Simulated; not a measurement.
NaHg2: convergence with smearing width

Input of the first run (smearing width 0.3 eV); the others differ in this setting and in those tied to it:

Contents of input.yaml:

```yaml
crystal:
  lattice:
    - [5.029, 0.0, 0.0]
    - [-2.5145, 4.3552417556, 0.0]
    - [0.0, 0.0, 3.2304]
  atoms:
    - { symbol: Hg, position: [0.683405, 0.345675, 0.525282] }
    - { symbol: Hg, position: [0.337389, 0.669681, 0.484804] }
    - { symbol: Na, position: [0.001557, 0.010126, 0.005968] }
hamiltonian:
  xc: lda
  pseudopotentials: { kind: paw, source: jth, xc_functional: pbe }
kpoints:
  mp_grid: { grid: [5, 5, 6] }
scf:
  occupations: { method: cold, width: 0.3 }
output:
  forces: true
  stress: true
  eigenvalues: true
```

Potentials or basis: JTH PAW.

Launch:

```sh
$ dft run input.yaml --threads 2 --pin off --max-ram 5632MiB --backend cpu --events-out ev --progress --plain --runs-dir out
```

The cell isn't the ideal one: atoms moved at random, drawn with an rms of 0.05 Å.

Hardware: 2 threads of Arm Neoverse V1, on a shared host.

| smearing width | energy less the tightest run, at zero smearing (meV/atom) | pressure (GPa) | largest force (eV/Å) | SCF cycles | CPU time (s) | peak memory (GiB) |
| --- | --- | --- | --- | --- | --- | --- |
| 0.3 eV | -1.20 | -2.36 | 0.226 | 8 | 57 | 0.82 |
| 0.2 eV | -0.91 | -2.39 | 0.225 | 8 | 57 | 0.83 |
| 0.15 eV | -0.64 | -2.41 | 0.226 | 8 | 58 | 0.83 |
| 0.1 eV | -0.40 | -2.45 | 0.230 | 8 | 58 | 0.82 |
| 0.05 eV | -0.18 | -2.48 | 0.236 | 8 | 59 | 0.83 |
| 0.025 eV | -0.06 | -2.48 | 0.233 | 8 | 57 | 0.83 |
| 0.01 eV | 0.00 | -2.48 | 0.232 | 8 | 57 | 0.82 |
| 0.005 eV | 0.00 | -2.48 | 0.232 | 8 | 56 | 0.83 |

Against the tightest run, the energy stays within 1 meV/atom from 0.2 eV on; the pressure stays within 0.1 GPa from 0.2 eV on; the largest force stays within 0.005 eV/Å from 0.1 eV on. Narrower smearing needs a denser k mesh, so at a fixed mesh the narrowest width isn't the most accurate. The tightest run that finished is the yardstick and may itself not be fully converged.

Spin-orbit coupling is left out, which matters for the levels of Hg.
